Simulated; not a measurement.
**GdAl2 under changes of volume**

One of the cells (20.422 Å³/atom); the others are scaled copies at fixed shape and fractional positions:

```xyz
6
Lattice="0.0000 3.9422 3.9422 3.9422 0.0000 3.9422 3.9422 3.9422 0.0000" Properties=species:S:1:pos:R:3 pbc="T T T"
Gd    1.9711    1.9711    1.9711
Gd    0.0000    0.0000    0.0000
Al    2.9566    2.9566    4.9277
Al    2.9566    4.9277    2.9566
Al    4.9277    2.9566    2.9566
Al    4.9277    4.9277    4.9277
```

The cell comes from a database or a generator and needn't be the stable form of this composition.

* Program: an electronic-structure code
* Functional: PBEsol
* Potentials or basis: built-in PAW
* Cutoff: 420 eV (not typed: the program's choice for these potentials)
* k mesh: 6 × 6 × 6
* Occupations: fermi-dirac, width 0.05 eV
* Spin: collinear spin, ferromagnetic start
* Starting moments: [7.0, 7.0, 0.0, 0.0, 0.0, 0.0] μB

```tsv
volume (Å³/atom)	energy over the lowest point (meV/atom)	pressure (GPa)	moment (μB per cell)
19.196	?	?	?
19.605	2.01	1.7	14.70
20.013	0.00	0.0	14.69
20.422	2.19	-1.6	14.68
20.830	8.16	-3.0	14.67
21.239	17.54	-4.3	14.66
21.647	30.00	-5.4	14.66
```

Task: What does the run at 19.196 Å³/atom give?

Result: Energy over the lowest point 8.64 meV/atom; pressure 3.6 GPa; moment 14.71 μB per cell.

Worked out: A Birch-Murnaghan fit of order 3 (a polynomial in V^(-2/3)) to the other rows has its minimum at 20.00 Å³/atom with B0 = V·E''(V) = 81 GPa and B' = 4.1. It gives 8.68 meV/atom at 19.196 Å³/atom, against the run's 8.64, and -dE/dV = 3.6 GPa, against 3.6. A straight line through the other rows of the moment, of slope -0.021 μB per Å³/atom, extrapolates to 14.71 μB, against the run's 14.71.

Energies are extrapolated to zero smearing.

Caveats: without U or exact exchange the f levels are misplaced, which can shift volumes; the PAW data sets come from PBE, with cores solved anew for the run's functional, which leaves a small shift of forces and pressure.

Run times: 7 timed runs behind this (PBEsol single point; inputs of 6 atoms) took 6.7 to 7.9 s of wall time each (median 7 s), on 2 threads of Arm Neoverse V2. Launch command: `dft run input.yaml --threads 2 --pin off --max-ram 5632MiB --backend cpu --events-out ev --progress --plain --runs-dir out`. The hosts were shared, and the program was a development build.
